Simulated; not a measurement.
## Varying the input for TiTeSe

All trials start from this input:

```yaml
crystal:
  lattice:
    - [3.6851279116, 0.0, 0.0]
    - [-1.8425639558, 3.1914143876, 0.0]
    - [0.0, 0.0, 6.6347506049]
  atoms:
    - { symbol: Ti, position: [0.0, 0.0, 0.97871539], spin: 1.0 }
    - { symbol: Te, position: [0.66666667, 0.33333333, 0.25166794] }
    - { symbol: Se, position: [0.33333333, 0.66666667, 0.76961768] }
basis:
  ecutwfc: 420
kpoints:
  mp_grid: { grid: [6, 6, 2] }
hamiltonian:
  xc: pbe
scf:
  occupations: { method: gaussian, width: 0.1 }
  lower_state_search: "off"
output:
  forces: true
  stress: true
  eigenvalues: true
  populations: true
magnetization:
  spin_polarized: true
```

Command:

```bash
dft run input.yaml --threads 1 --pin off --max-ram 1331MiB --backend cpu --events-out ev --progress --plain --runs-dir out
```

The run converges in 17 SCF iterations on 14 irreducible k-points: pressure 0.43 GPa, largest force 0.200 eV/Å, no gap, cell moment 0.00 μB. It warns that the starting moments were lost.

The inputs are trials, many of them unsound on purpose. Their numbers show the effect of the settings and aren't properties of the material. Each trial's input is given as a difference from the reference's; energies are extrapolated to zero smearing where there is one, and pressure is positive in compression. Charged cells sit in a uniform background, and their pressures hang on that convention.

Trial 1:

```diff
 crystal:
   atoms:
-    - { symbol: Ti, position: [0.0, 0.0, 0.97871539], spin: 1.0 }
+    - { symbol: Ti, position: [0.0, 0.0, 0.97871539] }
 basis:
-  ecutwfc: 420
+  ecutwfc: "0.4 keV"
+  ecutrho_ratio: 12
 hamiltonian:
-  xc: pbe
+  xc: 3
 scf:
-  occupations: { method: gaussian, width: 0.1 }
-  lower_state_search: "off"
+  occupations: { method: fermi_dirac, width: "300 K" }
+  n_extra_bands: 8
+  max_iter: 99
 output:
-  populations: true
-magnetization:
-  spin_polarized: true
```

The program refuses the input:

```text
Error: YAML parse error: error: line 11 column 12: unknown unit factor `keV`
```

Next try, with these keys changed back:

```diff
 basis:
-  ecutwfc: "0.4 keV"
+  ecutwfc: 420
```

The program refuses the input:

```text
Error: YAML parse error: error: line 16 column 7: hamiltonian.xc: expected a functional name (`lda`, `pbe`, `pbesol`, `rpbe`, `revpbe`, `blyp`, `pbe0`, `revpbe0`, `b3lyp`, `b3lyp5`, `hse06`, `wpbeh`, `hiss`, `lc_wpbe`, `cam_b3lyp`, `hf`, `r2scan` …), a composition map {exchange, correlation, exx} …
```

Trial 2:

```diff
 crystal:
   atoms:
-    - { symbol: Ti, position: [0.0, 0.0, 0.97871539], spin: 1.0 }
+    - { symbol: Ti, position: [0.0, 0.0, 0.97871539] }
 kpoints:
-  mp_grid: { grid: [6, 6, 2] }
+  mp_grid: { kspacing: 1.4 }
 hamiltonian:
-  xc: pbe
+  xc: blyp
 scf:
-  lower_state_search: "off"
 output:
-  populations: true
-magnetization:
-  spin_polarized: true
```

The run converges in 10 SCF iterations on 2 irreducible k-points: pressure 4.50 GPa, largest force 1.276 eV/Å, no gap. Forces of BLYP on these PAW sets can be off by 10 %.

Trial 3:

```diff
 crystal:
   atoms:
-    - { symbol: Ti, position: [0.0, 0.0, 0.97871539], spin: 1.0 }
+    - { symbol: Ti, position: [0.0, 0.0, 0.97871539] }
+total_charge: -0.1
 basis:
-  ecutwfc: 420
+  ecutwfc: 360
 kpoints:
-  mp_grid: { grid: [6, 6, 2] }
+  mp_grid: { grid: [3, 3, 1] }
 hamiltonian:
+  dispersion: d3bj
 scf:
-  lower_state_search: "off"
+  convergence: { dr2_threshold: "1e-8 eV" }
 output:
-  populations: true
-magnetization:
-  spin_polarized: true
```

The run converges in 11 SCF iterations on 3 irreducible k-points: pressure -2.60 GPa (with the neutralising background of the charged cell), largest force 0.525 eV/Å, no gap. It warns that the cutoff lies under the recommended one, 420 eV for these potentials; that the SCF threshold is loose for the stress.

Trial 4:

```diff
 crystal:
   atoms:
-    - { symbol: Ti, position: [0.0, 0.0, 0.97871539], spin: 1.0 }
+    - { symbol: Ti, position: [0.0, 0.0, 0.97871539] }
+total_charge: -0.5
 kpoints:
-  mp_grid: { grid: [6, 6, 2] }
+  mp_grid: { kspacing: 1.3 }
 scf:
-  lower_state_search: "off"
 output:
-  populations: true
-magnetization:
-  spin_polarized: true
```

The run converges in 11 SCF iterations on 2 irreducible k-points: pressure -0.14 GPa (with the neutralising background of the charged cell), largest force 0.805 eV/Å, no gap.

Trial 5:

```diff
 crystal:
   atoms:
-    - { symbol: Ti, position: [0.0, 0.0, 0.97871539], spin: 1.0 }
+    - { symbol: Ti, position: [0.0, 0.0, 0.97871539] }
 kpoints:
-  mp_grid: { grid: [6, 6, 2] }
+  mp_grid: { kspacing: 1.5 }
 scf:
-  lower_state_search: "off"
 output:
-  populations: true
-magnetization:
-  spin_polarized: true
```

The run converges in 10 SCF iterations on 2 irreducible k-points: energy 347 meV per atom above the reference, pressure 0.67 GPa, largest force 1.092 eV/Å, no gap.

Trial 6:

```diff
 crystal:
   atoms:
-    - { symbol: Ti, position: [0.0, 0.0, 0.97871539], spin: 1.0 }
+    - { symbol: Ti, position: [0.0, 0.0, 0.97871539], spin: -3.0 }
 kpoints:
-  mp_grid: { grid: [6, 6, 2] }
+  mp_grid: { kspacing: 1.2 }
```

The run converges in 14 SCF iterations on 2 irreducible k-points: energy 314 meV per atom above the reference, pressure 1.10 GPa, largest force 1.095 eV/Å, no gap, cell moment -1.00 μB.

Trial 7:

```diff
 crystal:
   atoms:
-    - { symbol: Ti, position: [0.0, 0.0, 0.97871539], spin: 1.0 }
+    - { symbol: Ti, position: [0.0, 0.0, 0.97871539] }
 kpoints:
-  mp_grid: { grid: [6, 6, 2] }
+  mp_grid: { kspacing: 0.59 }
 scf:
-  lower_state_search: "off"
 output:
-  forces: true
-  stress: true
+  forces: false
+  stress: false
-  populations: true
-magnetization:
-  spin_polarized: true
```

The run converges in 7 SCF iterations on 8 irreducible k-points: energy 17.4 meV per atom above the reference, no gap.

Trial 8 (strained):

```diff
 crystal:
   lattice:
-    - [3.6851279116, 0.0, 0.0]
-    - [-1.8425639558, 3.1914143876, 0.0]
-    - [0.0, 0.0, 6.6347506049]
+    - [3.6879475474, 0.0041947697, 0.0022315388]
+    - [-1.8403409965, 3.1244420375, -0.01417231]
+    - [0.0040176905, -0.02714373, 6.5631184799]
   atoms:
-    - { symbol: Ti, position: [0.0, 0.0, 0.97871539], spin: 1.0 }
+    - { symbol: Ti, position: [0.0, 0.0, 0.97871539] }
 basis:
-  ecutwfc: 420
+  ecutwfc: 260
 kpoints:
-  mp_grid: { grid: [6, 6, 2] }
+  mp_grid: { grid: [3, 3, 1] }
 hamiltonian:
+  pseudopotentials: { kind: nc }
 scf:
-  lower_state_search: "off"
+  max_iter: 300
 output:
-  populations: true
-magnetization:
-  spin_polarized: true
```

The run converges in 10 SCF iterations on 5 irreducible k-points: pressure -1.38 GPa (unreliable at so low a cutoff), largest force 4.671 eV/Å (unreliable too), gap on the sampled k-points 0.64 eV (the reference is a metal, so it comes from the sampling or the changed settings). It warns that the cutoff lies under the recommended one, 1170 eV for these potentials.

Trial 9:

```diff
 crystal:
   atoms:
-    - { symbol: Ti, position: [0.0, 0.0, 0.97871539], spin: 1.0 }
+    - { symbol: Ti, position: [0.0, 0.0, 0.97871539] }
 basis:
-  ecutwfc: 420
+  ecutwfc: "10 Ha"
 scf:
-  occupations: { method: gaussian, width: 0.1 }
-  lower_state_search: "off"
+  occupations: { method: fermi_dirac }
 output:
-  populations: true
-magnetization:
-  spin_polarized: true
```

The run converges in 8 SCF iterations on 14 irreducible k-points: energy 282 meV per atom above the reference, pressure 0.52 GPa, largest force 0.280 eV/Å, no gap. It warns that the cutoff lies under the recommended one, 420 eV for these potentials.

Wall-clock times with 3 atoms in the input, where recorded: BLYP single point, 3.3 s; PBE+D3(BJ) single point, 3.5 s; PBE single point (7 runs), 2.4 to 22 s each. They ran on one thread (processor not recorded). The times give a sense of scale, and aren't a controlled comparison. The program was a development build.
